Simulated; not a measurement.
# Computed properties of Cs2HgF4 (I4/mmm)

All numbers come from an electronic-structure code. The values are computed, non-magnetic, and not measurements.

Structure: Cs2HgF4 (I4/mmm) from a database structure, at its r2SCAN minimum. The symmetry is I4/mmm (No. 139, tetragonal); a = 4.644 Å, c = 14.509 Å in the conventional setting, 22.35 Å³ an atom. Cs has 9 F at 2.93–3.29 Å; Hg has 6 F at 2.24–2.32 Å; F has 1 Hg at 2.24 Å and 5 Cs at 2.93–3.29 Å; F has 2 Hg at 2.32 Å and 4 Cs at 3.12 Å.

```cif
data_structure
_symmetry_space_group_name_H-M 'I4/mmm'
_symmetry_Int_Tables_number 139
_cell_length_a 4.6435
_cell_length_b 4.6435
_cell_length_c 14.5089
_cell_angle_alpha 90.000
_cell_angle_beta 90.000
_cell_angle_gamma 90.000
_cell_volume 312.84
loop_
_atom_site_label
_atom_site_type_symbol
_atom_site_symmetry_multiplicity
_atom_site_Wyckoff_symbol
_atom_site_fract_x
_atom_site_fract_y
_atom_site_fract_z
_atom_site_occupancy
Cs1 Cs 4 e 0.00000 0.00000 0.35677 1
Hg1 Hg 2 a 0.00000 0.00000 0.00000 1
F1 F 4 e 0.00000 0.00000 0.15456 1
F2 F 4 c 0.50000 0.00000 0.00000 1
```

Band edges at fixed r2SCAN geometry:
```tsv
level	k mesh	gap (eV)	kind	edges	least direct gap (eV)	rough cost
PBE	8×8×8	2.06	indirect	P → Γ	3.48	40 core-seconds
PBE+SOC	8×8×8	1.95	indirect	X → Γ	3.37	4 core-minutes
r2SCAN	8×8×8	2.59	indirect	X → Γ	3.98	60 core-seconds
HSE06	4×4×4	3.79	indirect	P → Γ	5.27	11 core-minutes
PBE0	4×4×4	4.54	indirect	P → Γ	6.04	11 core-minutes
```
PBE: smearing of 0.02 eV; the others have fixed occupations.
Wave cutoffs: 420 eV, 500 eV (r2SCAN).
Costs come from shared machines and give only the order; PBE's includes the band path. The runs had 4 threads of Arm Neoverse V1, with other jobs on the host.

HSE06 gives an indirect gap of 3.79 eV, from P to Γ; the least direct gap is 5.27 eV at S₀–Γ (0.60 of the way from S₀). Spin-orbit coupling changes the PBE gap by -0.107 eV, to 1.95 eV.

r2SCAN covers 31 % of the step from PBE to HSE06, while HSE06 needs about 11 times r2SCAN's rough cost (on a coarser mesh). Spin-orbit coupling moves PBE's least or direct gap by up to 0.110 eV, so it has to be included where a tenth of an eV counts. Among these functionals the gap stays indirect.

Only the levels marked +SOC include spin-orbit coupling.
